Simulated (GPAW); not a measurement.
Crystal: BP.

```xyz
2
Lattice="0.1341 2.0075 1.9086 2.7605 -0.4429 2.4855 2.2123 2.0362 0.1054" Properties=species:S:1:pos:R:3 pbc="T T T"
B     2.3469    4.0296    2.0108
P     3.8297    2.7148    3.3777
```

The cell isn't the ideal one: cell sheared at random, sigma 0.1, atoms nudged by 0.01 Å.

Base run:

| Property | Result |
| --- | --- |
| Program | GPAW 26.7.0 |
| Functional | PBE |
| Potentials or basis | GPAW PAW data sets (gpaw-data 1.2.1) |
| Cutoff | 800 eV |
| Basis | pw |
| k mesh | 12 × 8 × 11 |
| Occupations | fermi-dirac, width 0.05 eV |
| Spin | no spin polarisation |

Its results: band gap on the k mesh none (metal or under the smearing width); pressure 28.4 GPa; largest force 1.487 eV/Å.

The run is repeated on the same cell with these changes: functional from PBE to PBEsol; potentials or basis from GPAW PAW data sets (gpaw-data 1.2.1) to PAW data sets generated in the run's folder for this functional. What comes out?

Band gap on the k mesh none (metal or under the smearing width); pressure 24.9 GPa; largest force 1.538 eV/Å.

Caveats: forces of over 1 eV/Å show positions far from the minimum, so gaps and moduli don't describe the material at rest; the pressure on the cell as given is tens of GPa (some runs); so large a pressure means that the cell lies far from this level's equilibrium, or that cutoff or potentials fall short (some runs).

Run times: of two timed runs behind this (inputs of 2 atoms), the shorter took 76 s of wall time and the longer 85 s, on one thread of Arm Neoverse V2. Among them: PBE single point, 85 s. The hosts were shared with other jobs, which can slow a run.
